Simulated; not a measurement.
Runs of the program on LaP2Ru2. Symmetry: I4/mmm, No. 139, tetragonal system. Conventional cell: a = 4.025 Å, b = 4.025 Å, c = 10.951 Å, α = 90.00°, β = 90.00°, γ = 90.00°. Around La (site symmetry 4/mmm) lie 8 P at 3.26 Å and 8 Ru at 3.40 Å. Around Ru (site symmetry -4m2) lie 4 P at 2.32 Å. Around P (site symmetry 4mm) lie 4 Ru at 2.32 Å. The cell is a database's computed one.

```csv
level,U,hubbard projectors,double counting,gap on the mesh (eV),pressure (GPa),relaxed volume (Å³/atom)
r2SCAN+U,"La f U = 8 eV, Ru d U = 8 eV",ortho-atomic (the default),fll (the default),none,0.0,17.92
r2SCAN+U,"La f U = 4 eV, Ru d U = 4 eV",ortho-atomic (the default),fll (the default),none,0.0,(a)
r2SCAN+U,"La f U = 1 eV, Ru d U = 1 eV",ortho-atomic (the default),fll (the default),none,0.0,17.79
r2SCAN,-,-,-,none,0.0,17.79
r2SCAN+U,"La f U = 3 eV, Ru d U = 3 eV",ortho-atomic (the default),fll (the default),none,0.0,17.81
r2SCAN+U,"La f U = 2 eV, Ru d U = 2 eV",ortho-atomic (the default),fll (the default),none,0.0,17.80
r2SCAN+U,"La f U = 5 eV, Ru d U = 5 eV",ortho-atomic (the default),fll (the default),none,0.0,(b)
r2SCAN+U,"La f U = 6 eV, Ru d U = 6 eV",ortho-atomic (the default),fll (the default),none,0.0,17.86
```

Alike in all rows: task relaxation of cell and atoms; potentials or basis built-in PAW; no spin polarisation; cell relaxed; k mesh 9 × 9 × 9; cutoff (eV) 500; smearing fermi-dirac 0.05 eV.

Estimate the missing entries.

(a) 17.83; (b) 17.84.

Caveats: the magnetic or orbital state may not be the lowest; the plane-wave basis is chosen anew once the cell has moved, so the energies of steps on either side of that aren't comparable; the PAW data sets come from PBE, with cores solved anew for the run's functional, which leaves a small shift of forces and pressure; U without spin polarisation on a metal has little footing (some runs); the U is typed as a test and isn't derived for this compound (some runs).

A k mesh can miss the band edges, and the runs leave out spin-orbit coupling on La, Ru.

A gap of «none» marks a metal or a gap under the smearing width.

Wall-clock times with 5 atoms in the input: r2SCAN cell relaxation, 62 s; r2SCAN+U cell relaxation (7 runs), 88 s to 1.7 min each. They ran on 2 threads of Arm Neoverse V1. Launch command: `dft run input.yaml --threads 2 --pin off --max-ram 5632MiB --backend cpu --events-out ev --progress --plain --runs-dir out`. The times give a sense of scale, and aren't a controlled comparison. The hosts were shared, and the program was a development build.
